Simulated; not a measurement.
The system is NbB2.

```
Nb B
1.0
     3.08600    0.00000    0.00000
    -1.54300    2.67255    0.00000
     0.00000    0.00000    3.30600
Nb B
1 2
Direct
  0.00000 0.00000 0.00000
  0.66667 0.33333 0.50000
  0.33333 0.66667 0.50000
```

Below is the output of the program for this cell. Logs are shortened: lines on timing, memory, paths and dates and some standing lists are left out, and cuts for length are marked.

```text
Warning: RAYON_NUM_THREADS=2 ignored (pool sized by the plan → 2); use --threads N
Engine: dft, x86_64-unknown-linux-gnu
Pseudopotentials: kind: paw
Pseudopotential: Nb, paw, valence charge 13, recommended cutoff 420 eV (normal), Nb.paw
Pseudopotential: B, paw, valence charge 3, recommended cutoff 420 eV (normal), B.paw
Functional definition: RPBE
  parameter kappa = 0.804
  parameter beta = 0.06672455060314922
  exchange = rpbe_x(kappa = kappa, mu = beta*pi^2/3)
  correlation = pbe_c(beta = beta)
Crystal: 3 atoms, lattice volume = 27.266 Å³
Basis set: ecut = 420 eV, 551 PW (Γ), exchange–correlation on 48×48×48 points (8 copies of the dense FFT grid, shifted against one another)
Bands: 14, of which v1, the nominal top of the filled ones, is band 10 counted from 1 (9 counted from 0)
Symmetry: 24 space group operations
Space group: P6/mmm (ITA 191), of the structure as read, at distance tolerance 3.0e-5 Å
k-points: 70 of 800
Non-local potential: Nb, projectors of the file, l = 0: 3, l = 1: 2, l = 2: 2, l = 3: 1
Non-local potential: B, projectors of the file, l = 0: 2, l = 1: 2, l = 2: 1
PAW form: soft (Blöchl's): semilocal exchange-correlation on the pseudo side does not see the compensation charge
PAW frozen core: Nb, regenerated for the run's functional, and the local potential with it (the file was generated under x = pbe(κ = 0.804, μ = 0.2195149727645171), c = pbe(β = 0.06672455060314922))
PAW frozen core: B, regenerated for the run's functional, and the local potential with it (the file was generated under x = pbe(κ = 0.804, μ = 0.2195149727645171), c = pbe(β = 0.06672455060314922))
PAW one-centre angular grid: Nb, 590 points (default); XC on 64 Gauss nodes
PAW one-centre angular grid: B, 110 points (default); XC on 64 Gauss nodes
Initial density: superposition of atomic densities (neutral atoms: chi_scale 0, normalization atom), corrected by the library's trained network
Initial wavefunctions: pseudopotential atomic-orbital guess
Functional: x = rpbe, c = pbe(β = 0.06672455060314922)
SCF iter   1: F=—  HF=-4875.310993 eV  |F-HF|=—  |Δ(HF+E_count)|=         —  Δρ=2.92e-3  dr2=1.85e-3  ethr=1.77e-3  ⟨swp⟩=5.1  Hψ=5207  notcnv=0
preconditioner: auto → none  [metal: Δε(μ)=0.073 eV  Ē_g=9.453 eV  σ=0.100 eV  W_gap=0.37  n_scr=8 (ndim 8)  ℏωp=23.6 eV  f_vac=0.000  D(μ)=1.38/eV (n_scr^D=20)  sad-step TF]
SCF iter   2: F=—  HF=-4875.310490 eV  |F-HF|=—  |Δ(HF+E_count)|=   5.04e-4  Δρ=1.79e-3  dr2=8.56e-4  ethr=9.73e-6  ⟨swp⟩=1.2  Hψ=1599  notcnv=0
SCF iter   3: F=—  HF=-4875.310301 eV  |F-HF|=—  |Δ(HF+E_count)|=   1.89e-4  Δρ=3.69e-4  dr2=2.33e-5  ethr=4.50e-6  ⟨swp⟩=2.0  Hψ=1300  notcnv=0
SCF iter   4: F=—  HF=-4875.310292 eV  |F-HF|=—  |Δ(HF+E_count)|=   8.99e-6  Δρ=9.35e-5  dr2=1.28e-6  ethr=1.23e-7  ⟨swp⟩=2.0  Hψ=1595  notcnv=0
SCF iter   5: F=—  HF=-4875.310292 eV  |F-HF|=—  |Δ(HF+E_count)|=   2.32e-8  Δρ=2.75e-5  dr2=1.28e-7  ethr=6.75e-9  ⟨swp⟩=2.4  Hψ=1599  notcnv=0
SCF iter   6: F=-4875.310292 eV  HF=-4875.310292 eV  |F-HF|=7.66e-9  |Δ(HF+E_count)|=   4.90e-8  Δρ=8.31e-6  dr2=1.08e-8  ethr=5.26e-10  ⟨swp⟩=5.4  Hψ=3325  notcnv=0
SCF 1 converged in 6 iterations: F = -4875.310292 eV  dr2 = 1.08e-8
  greatest PAW one-centre occupation: 0.998 electrons in one spin orbital (limit 2), on the Nb atom at site 0 (counted from 0), in its partial waves of l = 0
SCF converged after 6 iterations
Free energy (F): -4875.310292 eV
Harris-Foulkes:  -4875.310292 eV  (|F-HF|=7.66e-9)
Internal energy: -4875.303487 eV  (E = F + TS)
E sigma→0 (E₀):  -4875.306889 eV
Entropy (-TS):   -0.006805 eV (-2.268 meV/atom)
Fermi energy:    18.813117 eV
--- Per-component energies (eV) ---
  E_band       = -12.738937
  E_kinetic    = 498.901648
  E_local      = -696.688135  (includes V_loc(G=0)·N_el)
  E_nonlocal   = 139.018405
  E_hartree    = 225.520404
  E_xc         = -243.470150
  E_vxc        = -293.898248  (∫ρ·V_xc dr)
  E_paw        = -3239.072572  (= ΣΔE_a)
  E_vpaw       = -111.111437  (= ΣTr[D̂ρ^β])
  E_aug_tail   = 0.000005  (compensation charges beyond the density's cutoff)
  E_ewald      = -1559.406015
  E_core_change = -0.107078  (= ΣΔE_core)
  E_smearing   = -0.006805  (= −TS)
  E_closure    = 0.000000  (closes the sum)
  Σ components = -4875.310292   (vs F -4875.310292, Δ=0.00e0)
--- Forces (eV/Å), atoms counted from 1 ---
  atom   1  Nb     0.00000000    -0.00000000     0.00000000
  atom   2  B     -0.00000000     0.00000000     0.00000000
  atom   3  B      0.00000000    -0.00000000    -0.00000000
  max |Σ_I F_I| component: 3.70e-17 eV/Å
--- Stress (GPa, compression-positive) ---
       10.860077      -0.000000      -0.000000
       -0.000000      10.860077      -0.000000
       -0.000000      -0.000000       9.561393
  P = ⅓ Tr σ = 10.4272 GPa (104.272 kbar)
--- Band table (eV; the first three rows and the last of 70) ---
  k-point 0: bands = ["-36.9138", "-13.1138", "-12.6421", "-12.6421", "4.4197", "14.4976", "14.4976", "14.5126", "15.6587", "20.1200", "20.1200", "22.0220", "22.0220", "23.1871"]
  k-point 1: bands = ["-36.9104", "-13.1705", "-12.6377", "-12.6377", "4.6721", "13.6132", "14.6742", "14.6742", "16.4445", "19.2846", "19.2846", "21.4803", "21.4803", "23.2229"]
  k-point 2: bands = ["-36.9019", "-13.3049", "-12.6269", "-12.6269", "5.3584", "12.2035", "15.1977", "15.1977", "17.6556", "18.1225", "18.1225", "20.2044", "20.2044", "23.1993"]
  k-point 69: bands = ["-36.7869", "-13.2817", "-13.1934", "-13.0510", "8.1204", "9.0863", "12.6344", "14.3825", "14.5122", "21.0705", "23.1524", "23.2803", "23.7970", "24.6893"]
```

Question: What input gives this log?

Answer: Single point with RPBE, no spin polarisation. The files as run (others can give the same):

input.yaml
```yaml
crystal:
  lattice:
    - [3.086, 0.0, 0.0]
    - [-1.543, 2.6725543961, 0.0]
    - [0.0, 0.0, 3.306]
  atoms:
    - { symbol: Nb, position: [0.0, 0.0, 0.0] }
    - { symbol: B, position: [0.6666666667, 0.3333333333, 0.5] }
    - { symbol: B, position: [0.3333333333, 0.6666666667, 0.5] }
hamiltonian:
  xc: rpbe
  pseudopotentials: { kind: paw }
kpoints:
  mp_grid: { grid: [10, 10, 8] }
scf:
  occupations: { method: gaussian, width: 0.1 }
output:
  forces: true
  stress: true
  eigenvalues: true
```

Potentials or basis: built-in PAW.
The run is started by
```sh
$ dft run input.yaml --threads 2 --pin off --max-ram 5632MiB --backend cpu --events-out ev --progress --plain --runs-dir out
```

Caveat: the PAW data sets come from PBE, with cores solved anew for the run's functional, which leaves a small shift of forces and pressure.

Run time: the RPBE single point behind this (3 atoms in its input) took 0.98 s of wall time on 2 threads of Intel Xeon Platinum 8259CL (Skylake/Cascade Lake), with a peak memory of 0.37 GiB. The host was shared with other jobs. The program was a development build.
